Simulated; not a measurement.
HgMoO$_{4}$, a database entry at a rescaled volume

```xyz
12
Lattice="0.0000 6.1289 0.0000 5.7098 -3.0645 0.0000 1.9771 0.0000 -4.8278" Properties=species:S:1:pos:R:3 pbc="T T T"
O     3.0352    0.5553   -4.6733
O     5.6402    3.6197   -2.5684
O     4.6517    2.5092   -0.1545
O     2.0467   -0.5553   -2.2594
O     2.3532    2.2315   -2.5645
O     6.3222   -0.8329   -4.6771
O     5.3337    0.8329   -2.2633
O     1.3647    3.8974   -0.1506
Mo    7.1926   -1.9122   -3.6208
Mo    0.4943    4.9766   -1.2069
Hg    2.8549    1.5322    0.0000
Hg    3.8435   -1.5322   -2.4139
```

Single point with PBE, no spin polarisation. Cutoff 420 eV, PAW datasets, 5×5×5 Γ-centred k mesh, fermi-dirac filling (width 0.1 eV).

Task: Where is the largest force?

Result: The largest is on Mo9 (and as large on other atoms): 0.61 eV/Å, components (0.00, 0.61, 0.00). It makes 52° with the line to a nearest neighbour, O5 at 1.74 Å.

Task: Is there a gap, and of what kind?

Result: The gap is 2.19 eV, indirect (the least direct gap found is 2.36 eV).

Task: What do density and ELF say about some of the short contacts?

Result: O–Mo at 1.74 Å: least valence density 1.63 e/Å³ and ELF 0.36 there. O–Hg at 2.05 Å: least valence density 0.79 e/Å³ and ELF 0.22 there. These are pseudo-fields; inside the PAW spheres they differ from the all-electron ones.

Task: What does the stress say?

Result: The pressure is -0.3 GPa (compression positive), so with the atoms held at these fractions the cell is close to zero pressure. The principal stresses -1.3, -0.1, 0.5 GPa differ, so its shape would change too.

Task: What is the formation energy?

Result: -1.43 eV an atom against the elements' usual phases (free molecules for gases, crystals otherwise, with no correction for O₂ or N₂), so it is bound against them; other compounds may still compete. Relaxing would lower it.

Origin: a database entry at a rescaled volume. Caveats: no spin-orbit coupling, which can shift this gap by tenths of an eV.

The run behind this (12 atoms in its input) took 1.8 min of wall time on one thread (processor not recorded). The program was a development build.
